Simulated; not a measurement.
GeSe: equation of state with HSE06

The system is GeSe.

```xyz
2
Lattice="0.0000 2.8085 2.8085 2.8085 0.0000 2.8085 2.8085 2.8085 0.0000" Properties=species:S:1:pos:R:3 pbc="T T T"
Se    2.8085    2.8085    2.8085
Ge    0.0000    0.0000    0.0000
```

Measurements of this composition are mostly on another form, of space group No. 62.

```json
{
  "Program": "unnamed code",
  "Task": "equation of state",
  "Functional": "HSE06",
  "Potentials or basis": "built-in PAW",
  "Cutoff": "420 eV",
  "Density cutoff": "1680 eV",
  "k mesh": "6 × 6 × 6",
  "Occupations": "fermi-dirac, width 0.05 eV",
  "Spin": "no spin polarisation"
}
```

```yaml
Equilibrium_volume: 22.19 Å³/atom
Bulk_modulus: 61 GPa
Pressure_derivative_of_the_bulk_modulus: 3.0
```

Energy against volume, from the lowest point:
```
volume (Å³/atom)  energy (meV/atom)
          20.822              17.44
          21.265               7.72
          21.708               2.04
          22.151               0.00
          22.594               1.36
          23.037               5.88
          23.481              13.29
```

All runs of the series together: 2 min on 2 threads of AMD EPYC 7R13 Processor (Zen 3) (shared host).

Caveat: the PAW data sets were made with another functional, which shifts forces and pressure a little.
